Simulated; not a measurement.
SnSb under changes of volume

One of the cells (28.793 Å³/atom); the others are scaled copies at fixed shape and fractional positions:

```xyz
2
Lattice="0.0000 3.0650 3.0650 3.0650 0.0000 3.0650 3.0650 3.0650 0.0000" Properties=species:S:1:pos:R:3 pbc="T T T"
Sb    3.0650    3.0650    3.0650
Sn    0.0000    0.0000    0.0000
```

Measurements of this composition are mostly on another form, of space group No. 166.

| Property | Result |
| --- | --- |
| Program | unnamed code |
| Functional | PBE |
| Potentials or basis | all-electron LAPW, scalar-relativistic |
| Cutoff | 219 eV (chosen from the basis error) |
| Basis error allowed | 0.0005 eV/atom |
| k mesh | 8 × 8 × 8 |
| Occupations | fermi-dirac, width 0.05 eV |
| Spin | no spin polarisation |

```csv
volume (Å³/atom),energy over the lowest point (meV/atom),pressure (GPa)
27.066,41.58,5.8
27.642,23.77,4.2
28.217,11.30,2.8
28.793,3.56,1.6
29.369,0.00,0.5
29.945,?,?
30.521,3.52,-1.3
```

Problem. What does the run at 29.945 Å³/atom give?

Solution. Energy over the lowest point 0.13 meV/atom; pressure -0.5 GPa.

Worked out: A Birch-Murnaghan fit of order 3 (a polynomial in V^(-2/3)) to the other rows has its minimum at 29.63 Å³/atom with B0 = V·E''(V) = 50 GPa and B' = 5.4. It gives 0.13 meV/atom at 29.945 Å³/atom, against the run's 0.13, and -dE/dV = -0.5 GPa, against -0.5.

Energies are extrapolated to zero smearing.

Time and hardware: 7 timed runs behind this (PBE single point; inputs of 2 atoms) took 7.8 to 9.2 s of wall time each (median 7.9 s), on one thread of Arm Neoverse V2. Launch command: `dft run input.yaml --threads 1 --pin off --max-ram 2560MiB --backend cpu --events-out ev --progress --plain --runs-dir out`. The hosts were shared, so the times are rough. The program was a development build.
